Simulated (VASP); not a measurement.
# Find the fault: PbS, excitations by TDDFT

PbS, Fm-3m (no. 225), 2 atoms in the cell. PBE0, TDDFT by the Casida equation; PAW potentials Pb_d_GW, S_GW (PBE set).

VASP stops with «WAVEDER is missing or contains insufficient number of bands for this calculation, which will result in incorrect transitions and dielectric function. You should redo the groundstate calculation with LOPTICS = .TRUE. If you wish to proceed anyway, you can set IDIOT = 0».

The input:

INCAR.step1:
```
SYSTEM = PbS
EDIFF    = 1E-5           ! SCF threshold, eV
ENCUT    = 260            ! plane-wave cutoff, eV
ISMEAR   = 0              ! smearing method
KPAR     = 4            
LASPH    = .True.         ! aspherical terms in the spheres
LCHARG   = .False.        ! write CHGCAR
LWAVE    = .True.         ! write WAVECAR
NBANDS   = 23             ! bands
PREC     = Accurate       ! precision mode
SIGMA    = 0.02           ! smearing width, eV
```

INCAR.step2, as INCAR.step1 but for:
```
- EDIFF = 1E-5
+ AEXX = 0.25
+ ALGO = Normal
+ CSHIFT = 0.1
+ EDIFF = 1E-7
+ GGA = PE
+ ISTART = 1
+ LHFCALC = .True.
+ NEDOS = 2000
+ PRECFOCK = Fast
```

INCAR.step3, as INCAR.step2 but for:
```
- ALGO = Normal
- CSHIFT = 0.1
- LWAVE = .True.
- NEDOS = 2000
- PRECFOCK = Fast
+ ALGO = TDHF
+ ANTIRES = 0
+ CSHIFT = 0.15
+ ENCUTGW = 150
+ IBSE = 2
+ LADDER = .True.
+ LFXC = .True.
+ LHARTREE = .True.
+ LWAVE = .False.
+ NBANDSO = 3
+ NBANDSV = 4
+ NBSEEIG = 4
+ NOMEGA = 1000
+ OMEGAMAX = 25
+ PRECFOCK = Normal
```

KPOINTS:
```
Automatic mesh
0
Gamma
  4 4 4
  0 0 0
```

POSCAR:
```
PbS
1.0
    0.0000000000      2.9657500000      2.9657500000
    2.9657500000      0.0000000000      2.9657500000
    2.9657500000      2.9657500000      0.0000000000
Pb S
1 1
Direct
    0.0000000000      0.0000000000      0.0000000000
    0.5000000000      0.5000000000      0.5000000000
```

Commands (each step's output is kept before the next begins):
```
cat potpaw_PBE.64/Pb_d_GW/POTCAR potpaw_PBE.64/S_GW/POTCAR > POTCAR
cp INCAR.step1 INCAR
mpirun -np 4 vasp_std > vasp.out
cp INCAR.step2 INCAR
mpirun -np 4 vasp_std > vasp.out
cp INCAR.step3 INCAR
mpirun -np 4 vasp_std > vasp.out
```

## Answer

Cause: no orbital derivatives for the transition dipoles. LOPTICS writes the orbitals' derivatives to WAVEDER, and the transition dipoles are built from them.

Changes that mend it:
```
(step 2)
+ LOPTICS = True
```
